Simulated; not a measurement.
## A point defect in MoS2

Computed with DFT PBE, scalar-relativistic, plane waves, PAW. Settings: 420 eV cutoff, 2×2×2 k-mesh, shifted by half a step, Gaussian smearing of 0.01 eV, collinear spin in charge +1, -1 alone.

Host crystal, relaxed:

```xyz
3
Lattice="1.5926 0.9195 7.4383 -1.5926 0.9195 7.4383 0.0000 -1.8390 7.4383" Properties=species:S:1:pos:R:3 pbc="T T T"
Mo    0.0000    0.0000   22.3100
S     0.0000    0.0000    8.9959
S     0.0000    0.0000    5.8709
```

Supercell of 39 atoms, rows in host cell vectors: 2 1 -2; -2 2 1; 1 -2 2. Atoms relax at the host's cell from a start displaced at random by 0.05 Å near the defect, so other minima may exist. The cell is small, so energies carry finite-size errors of tenths of an eV. The host's Kohn–Sham gap is 1.45 eV. Atoms are taken from and returned to the elements' standard states. Charged cells are corrected for image charges with the computed static dielectric tensor (mean 9.7) and aligned with the host's potential at far atoms (alignment terms reach 0.26 eV; the program doubts the alignment in some charges, where it is up to 0.26 eV). No band-filling term is added, and the Fermi level counts from the host's valence band top.

The defect is a foreign atom on a S site at (0.403, 0.403, 0.403) of the host cell.

| charge | E_f at the valence band top (eV) | over the neutral state (eV) | moment (μB) | largest move (Å) | atoms near the site |
| --- | --- | --- | --- | --- | --- |
| +1 | -0.92 | 0.29 | 0.50 | 0.55 | 3 Mo at 2.06 Å, 1 S at 2.73 Å |
| 0 | -1.22 | 0.00 | 0.00 | 0.53 | 3 Mo at 2.07 Å, 1 S at 2.74 Å |
| -1 | 0.54 | 1.76 | 1.00 | 0.54 | 3 Mo at 2.07 Å, 1 S at 2.73 Å |

Among the charges computed the stable one is 0 at the valence band top and stays so across the gap. In charge +1, -1 the extra carrier would gain by moving to a band edge of the host, so it isn't bound in the gap. In charge +1, -1 the cell has partly filled bands: a level of the defect may be part filled, the carrier may sit in the host's bands, or levels may cross between the k points, so transitions that involve it are doubtful. Other sites of the defect weren't tried. Fractional moments come from partly filled bands of the small cell.

Problem. Which element is it? Judge by the nearest distance in charge 0 and covalent radii.
A. Au
B. O
C. Nb
D. P
E. Rh

Solution. B. The nearest neighbour is Mo at 2.07 Å, and the summed covalent radii with Mo are 2.90 Å for Au, 3.18 Å for Nb, 2.20 Å for O, 2.61 Å for P, 2.96 Å for Rh, so O fits best. Bonds can miss such sums by a tenth of an ångström or more.

Timing: 7 of the runs behind this took 3.3 s to 10 min of wall time each (median 65 s), on 1 to 10 threads of various AMD EPYC, Arm Neoverse and Intel Xeon processors (where recorded). Among them: PBE single point, 65 s on 4 threads; PBE relaxation (3 runs), 4.3 to 10 min each on 4 threads. Launch command of the longest: `dft run input.yaml --threads 4 --pin off --max-ram 10240MiB --backend cpu --events-out ev --progress --plain --runs-dir out`. The times give a sense of scale, and aren't a controlled comparison. Some machines were shared with other jobs. The program was a development build.
